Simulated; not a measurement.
# MgPd: a tetragonal deformation path

One table from this session's results is given with a row withheld; the runs are named, their logs left out.

Program: an electronic-structure code. Level of theory: DFT PBEsol, scalar-relativistic, plane waves, PAW. These are calculated values, not measurements.

## The system as given

Symmetry: Pm-3m, No. 221, cubic system. Conventional cell: a = 3.160 Å, b = 3.160 Å, c = 3.160 Å, α = 90.00°, β = 90.00°, γ = 90.00°. Mg (site symmetry m-3m) is surrounded by 8 Pd at 2.74 Å. Around Pd (site symmetry m-3m) lie 8 Mg at 2.74 Å.

As a file:

```xyz
2
Lattice="3.1600 0.0000 0.0000 0.0000 3.1600 0.0000 0.0000 0.0000 3.1600" Properties=species:S:1:pos:R:3 pbc="T T T"
Mg    0.0000    0.0000    0.0000
Pd    1.5800    1.5800    1.5800
```

No relaxation comes first: the listed cell is the starting point.

The first run:

File input.yaml:

```yaml
crystal:
  lattice:
    - [3.16, 0.0, 0.0]
    - [0.0, 3.16, 0.0]
    - [0.0, 0.0, 3.16]
  atoms:
    - { symbol: Mg, position: [0.0, 0.0, 0.0] }
    - { symbol: Pd, position: [0.5, 0.5, 0.5] }
basis:
  ecutwfc: 420
kpoints:
  mp_grid: { grid: [16, 16, 16] }
hamiltonian:
  xc: pbesol
scf:
  occupations: { method: gaussian, width: 0.15 }
output:
  forces: true
  stress: true
  eigenvalues: true
```

On the command line:

```sh
$ dft run input.yaml --threads 1 --pin off --max-ram 2560MiB --backend cpu --events-out ev --progress --plain --runs-dir out
```

Steps of the session up to this table: The reference: the undisturbed cell on the scan's mesh; ρ = 0.707; Point ρ = 1.414; ρ = 0.850; Point ρ = 1.200; At ρ = 0.780; At ρ = 1.300; Point ρ = 0.920; Point ρ = 1.100; ρ = 0.650; ρ = 1.500; Point ρ = 0.960; At ρ = 1.050.

One table of the session follows, with a row left open; its other results are not shown here.

```
    ρ  ΔE (meV/atom)  pressure (GPa)
0.650          751.3            15.2
0.707          395.9             7.6
0.780          148.2             2.1
0.850           39.0            -0.5
0.920              ?               ?
0.960           -0.3            -1.7
1.000            0.0            -1.7
1.050           -0.7            -1.7
1.100           -1.7            -1.8
1.200            2.8            -1.6
1.300           30.2            -1.1
1.414           90.7            -0.4
1.500          157.0             0.4
```

Q: Estimate the row for ρ = 0.920 from the others.

Worked estimate for «ΔE (meV/atom)». A straight line through the neighbours (0.850, 39.0) and (0.960, -0.3) gives 39.0 + (-0.3 − 39.0) × (0.920 − 0.850) / (0.960 − 0.850) = 14.0; a parabola fitted to 4 rows on both sides gives -4.2.

As computed: ΔE (meV/atom): 1.9; pressure (GPa): -1.5. In «ΔE (meV/atom)» the line misses by +12.1 and the parabola by -6.1.

Cost: 13 of the runs behind this (PBEsol single point; inputs of 2 atoms) took 5 to 13 s of wall time each (median 9.6 s), on one thread of Arm Neoverse V1. The hosts were shared, and the program was a development build.
